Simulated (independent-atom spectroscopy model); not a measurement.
Simulated microprobe data: single-scattering Monte Carlo (8000 tracks, Dirac elastic cross sections, Joy-Luo stopping), k-ratios against notional pure-element standards, absorption on the way out, no fluorescence or Coster-Kronig feeding. H to Be give no line.

Problem. At 15 keV and take-off angle 40° a compound of density 3.444 g/cm³ gives the k-ratios Ba Lα 0.483, Al Kα 0.290. It holds only these elements. What is its simplest formula?

Solution. The composition follows by iterating the matrix correction: BaAl₄, with mass fractions Ba 56.0 %, Al 44.0 %. The matrix corrections, mass fraction over k-ratio, are Ba 1.16, Al 1.52; the escaping fractions of the generated X-rays are Ba 0.93, Al 0.51.

Run: 0.84 s of CPU time on 1 thread of Intel(R) Xeon(R) Processor @ 2.60GHz (shared host), peak memory 0.87 GiB. The time includes the standards where they had not yet been cached.
